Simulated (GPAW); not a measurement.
Runs of GPAW 26.7.0 on SiRu. Symmetry: Pm-3m, No. 221, cubic system. The conventional cell has a = 2.916 Å, b = 2.916 Å, c = 2.916 Å, α = 90.00°, β = 90.00°, γ = 90.00°. Ru (site symmetry m-3m) is surrounded by 8 Si at 2.53 Å. Around Si (site symmetry m-3m) lie 8 Ru at 2.53 Å. The cell comes from a database or a generator and needn't be the stable form of this composition.

```csv
task,level,potentials or basis,spin,cell,k mesh,cutoff (eV),maxiter,band path,band points,spin axis theta (degrees),spin axis phi (degrees),other keys,gap on the mesh (eV),pressure (GPa)
band structure,PBEsol,"PAW data sets generated in the run's folder for this functional, pw",off,as given,9 × 9 × 9,600,150,"GXMGRX,MR",100,-,-,-,-,(b)
single point,PBEsol,"PAW data sets generated in the run's folder for this functional, pw",off,"atoms moved at random, drawn with an rms of 0.05 Å",9 × 9 × 9,600,150,-,-,-,-,-,none,0.5
single point,PBE,"GPAW PAW data sets (gpaw-data 1.2.1), pw",off,as given,7 × 7 × 7,600,80,-,-,-,-,"several, not listed",none,7.9
band structure,r2SCAN,"GPAW PAW data sets (gpaw-data 1.2.1), pw","SOC, no magnetisation",as given,9 × 9 × 9,600,150,"GXMGRX,MR",80,90,45,-,-,2.2
single point,PBE,"GPAW PAW data sets (gpaw-data 1.2.1), pw",off,as given,9 × 9 × 9,700,50,-,-,-,-,"several, not listed",none,(a)
band structure,SCAN,"GPAW PAW data sets (gpaw-data 1.2.1), pw","SOC, no magnetisation",as given,9 × 9 × 9,600,150,"GXMGRX,MR",100,90,0,-,-,-3.7
band structure,LDA,"the program's PAW data sets (release 1.2.1) made for this functional, pw",off,as given,9 × 9 × 9,600,150,"GXMGRX,MR",100,-,-,-,-,-5.3
band structure,TASK,"GPAW PAW data sets (gpaw-data 1.2.1), pw","SOC, no magnetisation",as given,9 × 9 × 9,600,150,"GXMGRX,MR",60,90,0,-,-,5.3
```

Alike in all rows: smearing fermi-dirac 0.05 eV.

**Question.** Estimate the missing entries.

**Answer.** (a) 7.0; (b) -0.2.

Caveats: spin-orbit coupling was added after a scalar SCF, so levels and gaps hold it while energy, forces, pressure and moments don't (some runs); this program's spin-orbit splittings come out too wide for heavy elements (some runs); the PAW data sets were made with another functional, which shifts forces and pressure a little (some runs).

A k mesh can miss the band edges, and rows without SOC leave out spin-orbit coupling on Ru.

A gap of «none» marks a metal or a gap under the smearing width.

Wall time of the runs with 2 atoms in the input: PBE single point (2 runs), 13 to 20 s each; LDA band structure, 57 s; PBEsol band structure, 67 s; SCAN band structure, 1.8 min; r2SCAN band structure, 1.8 min; TASK band structure, 1.9 min; PBEsol single point, 3.7 min. They ran on one thread of AMD EPYC 7R43 (Zen 3) or Intel Xeon at 2.5 GHz (Skylake/Cascade Lake). Each time covers all that its run computed. The hosts were shared with other jobs.
